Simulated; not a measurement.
**Lattice vibrations of WC at Γ at 3 GPa**

The calculation used DFT PBE, scalar-relativistic, plane waves, PAW. Cutoff 420 eV, 18×18×14 k-points (Γ-centred), Fermi-Dirac smearing of 0.15 eV. No spin polarisation. Phonons by linear response, acoustic sum rule imposed.

The cell, relaxed at 3 GPa:
```
CELL_PARAMETERS angstrom
2.91467 0.00000 0.00000
-1.45734 2.52418 0.00000
0.00000 0.00000 2.83986
ATOMIC_POSITIONS crystal
W 0.00000 0.00000 0.00000
C 0.66667 0.33333 0.50000
```

In a metal, frequencies and elastic constants depend on the k mesh and the smearing, soft modes and shear constants most. Spin–orbit coupling is left out, which can shift energies with elements as heavy as these.

Question: Is this structure stable against zone-centre distortions?

Answer: Yes, at Γ: no optical mode is imaginary. Strains and other wave vectors aren't tested by this run.

Question: List the optical modes at Γ (i marks imaginary ones).

Answer:
```tsv
frequency (meV)	degeneracy
71.4	1
75.8	2
```

Cost: 1 run of about 1.9 core-minutes, on AMD EPYC 7R43 (Zen 3) (shared hosts).